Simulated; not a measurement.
# EuZn₂As₂

Computed with an electronic-structure code (plane waves, PAW, 420 eV cutoff): PBE, scalar-relativistic, collinear spin, Γ-centred 8×8×4 mesh, 0.05 eV Gaussian smearing. The datasets are the program's generated set soft_2.

```xyz
5
Lattice="4.2516 0.0000 0.0000 -2.1258 3.6820 0.0000 0.0000 0.0000 7.0434" Properties=species:S:1:pos:R:3 pbc="T T T"
As    2.1258    1.2273    5.1860
As    0.0000    2.4547    1.8574
Eu    0.0000    0.0000    0.0000
Zn    2.1258    1.2273    2.5724
Zn    0.0000    2.4547    4.4710
```

The chain of runs began from a structure of the Materials Project database, expanded in volume; all values here are this work's own. Such entries can be computed or ordered models and not known phases.

Magnetic state: ferromagnetic, site spin moments Eu 6.77 μB.

The run above is the reference. The same cell was run again with other input settings; several of them aren't fit for production, so the rows show the settings' effect and aren't properties of the material.

```tsv
keys changed	outcome	ΔE (meV/atom)	P (GPa)	gap on the mesh (eV)	cell moment (μB)	largest force component (eV/Å)	SCF iterations	rough core-seconds	new warnings
none (reference)	converged	0.0	0.0	metal	6.97	0.007	–	–	–
basis.ecutwfc: 420 → "250 eV"; scf.lower_state_search: "light"; scf.n_extra_bands: 32	converged	986.7	0.3	metal	6.97	0.102	14	22	cutoff below recommended
kpoints.mp_grid.grid: [8, 8, 4] → [6, 6, 3]	converged	1.9	0.1	metal	6.94	0.008	16	21	–
scf.initial_density.chi_scale: 0.1	converged	0.0	0.0	metal	6.97	0.007	16	50	–
basis.xc_grid: 2	converged	0.0	0.0	metal	6.97	0.007	16	50	–
```

These changes also left energy (to 0.1 meV/atom), pressure, gap, moment and forces as in the reference: accuracy: "medium".

ΔE is the energy with the smearing extrapolated to zero. It is left out where the change alters the Hamiltonian or the spin treatment. The varied runs start from atomic densities (corrected by the program's trained start where that serves), with the default search for lower states unless a row changes it, while the reference went on from a saved state, so a magnet may end in another state whatever the setting.

Task: What happens with these changes: scf.occupations.method: "gaussian" → "methfessel_paxton"; scf.occupations.width: 0.05 → 0.001; kpoints.mp_grid.grid: [8, 8, 4] → [5, 5, 3]?

Result: outcome converged, ΔE (meV/atom) 6.7, P (GPa) 0.2, gap on the mesh (eV) metal, cell moment (μB) 6.92, largest force component (eV/Å) 0.005, SCF iterations 14, rough core-seconds 15.

3 further runs (cut off, refused for memory, with changed atoms or starts, or in doubt) are left out.

Of the reference: Without a U the 4f levels of Eu lie too near the Fermi level, so their share of the states there, and what hangs on it, is overstated. For elements this heavy, spin–orbit coupling would shift levels and gaps; it isn't included here. The run wasn't fully tested for a lower electronic state. Site moments are of spin, integrated over atomic spheres.

Hardware used for the timed runs behind this: 4 threads of Arm Neoverse V2. The hosts were shared with other jobs. The program was a development build.
